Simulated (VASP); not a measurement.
Li6PS5Cl:

```
Li P S Cl
1.0
     0.00000    5.13975    5.13975
     5.13975    0.00000    5.13975
     5.13975    5.13975    0.00000
Li P S Cl
6 1 5 1
Direct
  0.97689 0.52311 0.97689
  0.52311 0.97689 0.52311
  0.97689 0.97689 0.52311
  0.52311 0.52311 0.97689
  0.97689 0.52311 0.52311
  0.52311 0.97689 0.97689
  0.50000 0.50000 0.50000
  0.38448 0.38448 0.84657
  0.38448 0.38448 0.38448
  0.84657 0.38448 0.38448
  0.38448 0.84657 0.38448
  0.75000 0.75000 0.75000
  0.00000 0.00000 0.00000
```

The cell is a database's computed one.

Base run:

```yaml
Program: VASP 6.6.1
Functional: PBE
Potentials_or_basis: VASP PAW PBE potentials, release 64 (Li_sv, P, S, Cl)
Cutoff: 520 eV
k_mesh: 5 × 5 × 5
Occupations: fermi-dirac, width 0.02 eV
Spin: no spin polarisation
```

Its results: band gap on the k mesh 2.15 eV, direct; largest force 0.028 eV/Å.

The run is repeated on the same cell with these changes: functional from PBE to LDA; potentials or basis from VASP PAW PBE potentials, release 64 (Li_sv, P, S, Cl) to VASP PAW LDA potentials, release 64 (Li_sv, P, S, Cl). What comes out?

Band gap on the k mesh 2.00 eV, direct; largest force 0.196 eV/Å.

Caveats: an odd mesh through Γ misses points on the zone boundary, where band edges often lie.

Timing: of two timed runs behind this (inputs of 13 atoms), the shorter took 6.3 min of wall time and the longer 14 min, on one MPI rank of Intel Xeon 6975P-C (Granite Rapids). Launch command: `mpirun -np 1 vasp_std > vasp.out`. The hosts were shared, so the times are rough.
